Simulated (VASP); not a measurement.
# Band gap by functional: compounds in the zincblende structure

VASP 6.6.1; each system has one starting cell and one k mesh. ENCUT: 520 eV.

Gap, path and mesh (eV):

| Functional | GaP | InP | ZnS | BeTe |
|---|---|---|---|---|
| mBJ (c = 1.0) | 1.83 | 0.90 | 2.60 | 2.17 |
| mBJ (c = 1.1) | 2.07 | 1.23 | 2.96 | 2.36 |
| mBJ (c = 1.2) | 2.33 | 1.58 | 3.34 | 2.57 |
| mBJ (c = 1.3) | 2.62 | 1.97 | 3.74 | 2.80 |
| mBJ (c = 1.45) | 3.10 | 2.62 | 4.38 | 3.14 |
| mBJ (c = 1.6) | 3.67 | ? | 5.08 | 3.50 |

What does mBJ (c = 1.6) give for InP?

Answer: 3.35.

Direct gap, path and mesh (eV):

| Functional | GaP | InP | ZnS | BeTe |
|---|---|---|---|---|
| mBJ (c = 1.0) | 2.11 | 0.90 | 2.60 | 3.89 |
| mBJ (c = 1.1) | 2.48 | 1.23 | 2.96 | 4.02 |
| mBJ (c = 1.2) | 2.87 | 1.58 | 3.34 | 4.15 |
| mBJ (c = 1.3) | 3.30 | 1.97 | 3.74 | 4.29 |
| mBJ (c = 1.45) | 4.01 | 2.62 | 4.38 | 4.52 |
| mBJ (c = 1.6) | 4.82 | 3.35 | 5.08 | 4.79 |

Limits: Spin-orbit coupling is left out, which matters most with heavy elements.

## Input for GaP under mBJ (c = 1.45)

INCAR.step1:
```
SYSTEM = GaP
  PREC = Accurate
  ENCUT = 520
  EDIFF = 1E-5
  ISMEAR = 0
  SIGMA = 0.02
  LREAL = .False.
  LASPH = .True.
  GGA_COMPAT = .False.
  ALGO = Normal
  NELM = 150
  ISIF = 2
  LWAVE = .True.
  LCHARG = .False.
  GGA = PE
  NBANDS = 16
  KPAR = 2
```

INCAR.step2, as INCAR.step1 but for:
```
- EDIFF = 1E-5
- NELM = 150
- ISIF = 2
- LWAVE = .True.
- GGA = PE
+ EDIFF = 1E-6
+ NELM = 300
+ ISIF = 0
+ LWAVE = .False.
+ ISTART = 1
+ METAGGA = MBJ
+ CMBJ = 1.45
+ LMIXTAU = .True.
```

KPOINTS:
```
k-points
0
Gamma
  7 7 7
```

KPOINTS_OPT:
```
path GXWKGLUWLK,UX
10
line-mode
reciprocal
 0.0000000000  0.0000000000  0.0000000000  G
 0.5000000000  0.0000000000  0.5000000000  X

 0.5000000000  0.0000000000  0.5000000000  X
 0.5000000000  0.2500000000  0.7500000000  W

 0.5000000000  0.2500000000  0.7500000000  W
 0.3750000000  0.3750000000  0.7500000000  K

 0.3750000000  0.3750000000  0.7500000000  K
 0.0000000000  0.0000000000  0.0000000000  G

[... 7 lines left out ...]
 0.5000000000  0.2500000000  0.7500000000  W

 0.5000000000  0.2500000000  0.7500000000  W
 0.5000000000  0.5000000000  0.5000000000  L

 0.5000000000  0.5000000000  0.5000000000  L
 0.3750000000  0.3750000000  0.7500000000  K

 0.6250000000  0.2500000000  0.6250000000  U
 0.5000000000  0.0000000000  0.5000000000  X
```

POSCAR:
```
GaP
1.0
    0.0000000000      2.7252500000      2.7252500000
    2.7252500000      0.0000000000      2.7252500000
    2.7252500000      2.7252500000      0.0000000000
Ga P
1 1
Direct
    0.0000000000      0.0000000000      0.0000000000
    0.7500000000      0.7500000000      0.7500000000
```

Commands (each step's output is kept before the next begins):
```
cat potpaw_PBE.64/Ga_d/POTCAR potpaw_PBE.64/P/POTCAR > POTCAR
cp INCAR.step1 INCAR
mpirun -np 2 vasp_std > vasp.out
cp INCAR.step2 INCAR
mpirun -np 2 vasp_std > vasp.out
```

Time and hardware: 24 timed runs behind this (inputs of 2 atoms) took 21 s to 2.5 min of wall time each (median 31 s), on 2 MPI ranks of various AMD EPYC and Intel Xeon processors. The hosts were shared, so the times are rough.
